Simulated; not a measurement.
Y2Be2SiO7: Coordination and ¹⁷O quadrupole coupling

Cell: an entry of the Crystallography Open Database (COD).

Space group P-42_1m (No. 113); a = 7.2810, c = 4.7550 Å.

| site | Wyckoff | site symmetry | x | y | z |
| --- | --- | --- | --- | --- | --- |
| Y | 4e | ..m | 0.8407 | 0.3407 | 0.5072 |
| Be | 4e | ..m | 0.6372 | 0.1372 | 0.9616 |
| Si | 2a | -4.. | 0.0000 | 0.0000 | 0.0000 |
| O11 | 4e | ..m | 0.6416 | 0.1416 | 0.2928 |
| O15 | 8f | 1 | 0.9183 | 0.8379 | 0.2005 |
| O23 | 2c | 2.mm | 0.0000 | 0.5000 | 0.1824 |

One atom of each set is listed.

All values are calculated (DFT, PBE, plane waves and PAW, scalar-relativistic, 420 eV cutoff, Γ-centred 3×3×5 k-points, Fermi–Dirac smearing 0.02 eV), not measured.

Q(¹⁷O) = -25.58 mb.

**Question.** Order the O environments from the weakest to the strongest quadrupole coupling.
A. O23: 2 Be at 1.57 Å, angle 128°; also 2 Y at 2.25 Å
B. O15: 1 Si at 1.63 Å, 1 Be at 1.70 Å, angle 116°; also 2 Y at 2.34–2.63 Å
C. O11: 1 Be at 1.58 Å; also 3 Y at 2.29–2.39 Å, 2 Si at 3.13 Å

**Answer.** A (0.420 MHz, η = 0.76), C (0.791 MHz, η = 0.30), B (2.52 MHz, η = 0.34).

The largest force is 0.3 eV/Å, so the atoms aren't at the calculated equilibrium and relaxing them would move these values.

Cost: the run behind this (24 atoms in its input) took 16 s (wall time) on one thread of Intel Xeon 6975P-C (Granite Rapids). Launch command: `dft run input.yaml --threads 1 --pin off --max-ram 2560MiB --backend cpu --events-out ev --progress --plain --runs-dir out`. The host was shared, so the time is rough. The program was a development build.
